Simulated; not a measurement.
# E(M) for CrNi (R-3m)

The geometry is a structure from the Materials Project, held fixed and not relaxed.

Settings: r²SCAN, 15×15×15 k mesh, Fermi–Dirac smearing of 0.05 eV. PAW means the program on its default frozen-core files; LAPW is all-electron LAPW. Site moments are integrated in spheres about the atoms, whose radii differ between the methods.

The reference run was typed so:

```yaml
crystal:
  lattice:
    - [1.2444927944, 0.7185082499, 4.1478027932]
    - [-1.2444927944, 0.7185082499, 4.1478027932]
    - [0.0, -1.4370164997, 4.1478027932]
  atoms:
    - { symbol: Cr, position: [0.0, 0.0, 0.0], spin: 3.0 }
    - { symbol: Ni, position: [0.5, 0.5, 0.5], spin: 1.5 }
magnetization:
  spin_polarized: true
kpoints:
  mp_grid: { grid: [15, 15, 15] }
scf:
  occupations: { method: fermi_dirac, width: 0.05 }
  lower_state_search: "off"
hamiltonian:
  xc: r2scan
  pseudopotentials: { kind: paw }
output:
  forces: true
  stress: true
  eigenvalues: true
  populations: true
  dos: { projected: true, de: 0.1, e_range: [-8, 5] }
  write_density: true
  write_potential: true
  elf: true
  volumetric_format: npy
```

Command: `dft run input.yaml --threads 1 --pin off --max-ram 3072MiB --backend cpu --events-out ev --progress --plain --runs-dir out`

The input for «total moment held at 0.35 μB» by PAW differs from it in these lines, output keys apart:

```diff
-    - { symbol: Cr, position: [0.0, 0.0, 0.0], spin: 3.0 }
-    - { symbol: Ni, position: [0.5, 0.5, 0.5], spin: 1.5 }
+    - { symbol: Cr, position: [0.0, 0.0, 0.0], spin: 0.2 }
+    - { symbol: Ni, position: [0.5, 0.5, 0.5], spin: 0.15 }
+  initial_magnetization: 0.35
+  spin_locking: { lock_magnetization: hard }
```

The input for «total moment held at 0.49 μB» by LAPW differs from it in these lines, output keys apart:

```diff
-    - { symbol: Cr, position: [0.0, 0.0, 0.0], spin: 3.0 }
-    - { symbol: Ni, position: [0.5, 0.5, 0.5], spin: 1.5 }
+    - { symbol: Cr, position: [0.0, 0.0, 0.0], spin: 0.28 }
+    - { symbol: Ni, position: [0.5, 0.5, 0.5], spin: 0.21 }
+  initial_magnetization: 0.49
+  spin_locking: { lock_magnetization: hard }
-  pseudopotentials: { kind: paw }
+  pseudopotentials: { kind: all_electron, lapw: { basis_error: 0.001 } }
```

The total moment M of the cell is held by giving each spin its own Fermi level. Half their difference over μB is the field that would hold M, so μB·B = dF/dM. Energies count from each method's free run. The held moment starts on the atoms that carry the free run's moments.

The free PAW run: Site moments (μB): Cr1 0.40, Ni2 0.29. Cell moment 0.70 μB.

```
M (μB/cell)  ΔF PAW (meV/cell)  ΔF LAPW (meV/cell)  B, PAW (T)  largest site moment, PAW (μB)  pressure, PAW (GPa)
       0.00                  ?                   –           –                           0.00                 -5.5
       0.17               +5.8                   –        -195                           0.11                 -5.4
       0.35               +3.3                +3.7        -268                           0.22                 -5.3
       0.49               +1.3                +1.5        -203                           0.30                 -5.1
       0.59               +0.4                +0.5        -114                           0.35                 -5.0
       0.77                  ?                   –         +94                           0.44                 -4.5
       0.84               +0.8                +0.6        +198                           0.47                 -4.3
       0.94               +2.4                +2.0        +377                           0.53                 -4.0
```

Q: What belongs in the row "0.77", column "ΔF PAW (meV/cell)"?

A: +0.2.

Q: What belongs in the row "0.00", column "ΔF PAW (meV/cell)"?

A: +6.8.

Against an unpolarised PAW run, spin polarisation gains 3.4 meV per atom; the pressure goes from -5.5 to -4.7 GPa, the usual magnetovolume effect: the magnetic state wants the larger volume.

Separate runs put a uniform field on the spins (g = 2):

| field (T) | M PAW (μB/cell) | M LAPW (μB/cell) |
| --- | --- | --- |
| 500 | 0.999 | 1.016 |
| 1000 | 1.205 | 1.223 |

The rows needn't lie on one branch: at M = 0 the run is unmagnetised, so slopes across such rows needn't follow B.

The PAW files were made with PBE; the program remakes their cores once for the run's functional and then keeps them frozen. The runs typed with the search for lower states off end where their start leads. r²SCAN is known to give itinerant transition metals moments and polarisation energies that are too large. None of this fixes the real material's magnetic order: only patterns that fit the cell were computed, at zero temperature, with a functional that can overstate moments.

Timing: 20 timed runs behind this (inputs of 2 atoms) took 23 s to 4.6 min of wall time each (median 1.9 min), on one thread of Arm Neoverse V2. The hosts were shared, and the program was a development build.
